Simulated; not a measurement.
Crystal: ZrO2.

```xyz
12
Lattice="7.6661 0.0000 0.0000 0.0000 3.4478 0.0000 0.0000 0.0000 5.4258" Properties=species:S:1:pos:R:3 pbc="T T T"
Zr    1.2999    2.5858    4.6448
Zr    5.1330    2.5858    3.4940
Zr    2.5331    0.8619    1.9318
Zr    6.3662    0.8619    0.7811
O     6.8230    2.5858    4.8374
O     4.9321    0.8619    4.7153
O     1.0990    0.8619    3.4234
O     2.9899    2.5858    3.3013
O     4.6762    0.8619    2.1245
O     6.5671    2.5858    2.0024
O     2.7340    2.5858    0.7105
O     0.8431    0.8619    0.5884
```

Measurements of this composition are mostly on another form, of space group No. 14.

```yaml
Program: an electronic-structure code
Task: relaxation of cell and atoms
Functional: PBE
Potentials_or_basis: built-in PAW
Cutoff: "420 eV (not typed: the program's choice for these potentials)"
k_mesh: 4 × 8 × 5
Occupations: fermi-dirac, width 0.05 eV
Spin: no spin polarisation
Hubbard_terms: Zr d U = 6.2 eV
```

At the start: volume 11.95 Å³/atom.

Problem. How do energy, volume and symmetry change on relaxing?

Solution. It ends after 11 steps and the volume is 12.63 Å³/atom (+5.7 %); space group Pnma (No. 62, to 0.05 Å).

Step by step:
```tsv
step	energy change (eV)	largest force (eV/Å)	volume (Å³)
1	0.0000	0.3003	143.41
2	-0.1912	0.2820	153.73
3	-0.2352	0.1948	151.41
4	-0.2423	0.1040	150.96
5	-0.2442	0.0331	151.18
6	-0.2453	0.0272	151.01
7	-0.2455	0.0017	151.05
8	-0.2862	0.0013	151.05
9	-0.2852	0.0037	151.51
10	-0.2850	0.0009	151.55
11	-0.2870	0.0009	151.55
```

Final structure:
```
CELL_PARAMETERS angstrom
7.84826 0.00000 0.00000
0.00000 3.51117 0.00000
0.00000 0.00000 5.49974
ATOMIC_POSITIONS crystal
Zr 0.16534 0.75000 0.85059
Zr 0.66534 0.75000 0.64941
Zr 0.33466 0.25000 0.35059
Zr 0.83466 0.25000 0.14941
O 0.88992 0.75000 0.89752
O 0.64733 0.25000 0.87400
O 0.14733 0.25000 0.62600
O 0.38992 0.75000 0.60248
O 0.61008 0.25000 0.39752
O 0.85267 0.75000 0.37400
O 0.35267 0.75000 0.12600
O 0.11008 0.25000 0.10248
```

Caveat: the plane-wave basis is chosen anew once the cell has moved, so the energies of steps on either side of that aren't comparable; the pressure holds a Pulay correction of +0.6 GPa for the finite cutoff.

Timing: the PBE+U cell relaxation behind this (12 atoms in its input) took 83 s on 4 threads of Arm Neoverse V2, with a peak memory of 0.96 GiB. Launch command: `dft run input.yaml --threads 4 --pin off --max-ram 11264MiB --backend cpu --events-out ev --progress --plain --runs-dir out`. The host was shared, so the time is rough. The program was a development build.
